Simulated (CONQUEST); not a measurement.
TeRh:

```
Te Rh
1.0
     3.99000    0.00000    0.00000
     0.00000    5.66000    0.00000
     0.00000    0.00000    6.91088
Te Rh
4 4
Direct
  0.00000 0.75000 0.33333
  0.50000 0.75000 0.83333
  0.00000 0.25000 0.66667
  0.50000 0.25000 0.16667
  0.00000 0.50000 0.00000
  0.50000 0.50000 0.50000
  0.00000 0.00000 0.00000
  0.50000 0.00000 0.50000
```

- Program: CONQUEST 1.3
- Task: single point
- Functional: PBE
- Potentials or basis: PseudoDojo NC PBE, DZP, grid cutoff 120 Ha
- k mesh: 7 × 5 × 4
- Occupations: fermi-dirac, width 0.05 eV
- Spin: no spin polarisation

On this cell: pressure 10.5 GPa; largest force 0.009 eV/Å; band gap on the k mesh none (metal or under the smearing width).

The same run follows on a disturbed copy (atoms moved at random, drawn with an rms of 0.05 Å):

```xyz
8
Lattice="3.9900 0.0000 0.0000 0.0000 5.6600 0.0000 0.0000 0.0000 6.9109" Properties=species:S:1:pos:R:3 pbc="T T T"
Te    1.9776    4.2394    5.7813
Te    3.9726    4.2394    2.3258
Te    1.9696    1.4381    1.1360
Te    3.9646    1.4381    4.5914
Rh    1.9923    2.8023    3.4617
Rh    3.9873    2.8023    0.0063
Rh    1.9488    5.6474    3.4301
Rh    3.9438    5.6474    6.8855
```

**Question.** What does the disturbed cell give?

**Answer.** The energy (extrapolated to zero smearing) moves by +4.4 meV/atom; pressure 10.5 GPa; largest force 0.391 eV/Å; band gap on the k mesh none (metal or under the smearing width).

Forces in eV/Å, atoms in the order of the input:
```
Te  -0.091  0.020 -0.348
Te  -0.091  0.020 -0.348
Te   0.070 -0.343  0.174
Te   0.070 -0.343  0.174
Rh  -0.097  0.297  0.002
Rh  -0.097  0.297  0.002
Rh   0.122  0.002  0.165
Rh   0.122  0.002  0.165
```

Stress tensor (GPa, compression positive):
```
11.86  0.04  0.29
 0.04  9.68 -0.02
 0.29 -0.02 10.02
```

The forces don't sum to zero, so they hold noise of the program's grid.

Caveats: the box holds several primitive cells, so bands are folded and the points are those of the box's own zone; the basis of atomic orbitals isn't converged, which shifts pressures, moduli and gaps.

Of two timed runs behind this (PBE single point), the shorter needed 1.7 min of wall time and the longer 2.2 min, on one thread of Intel Xeon 6975P-C (Granite Rapids). Launch command: `Conquest`. The hosts were shared, so the times are rough.
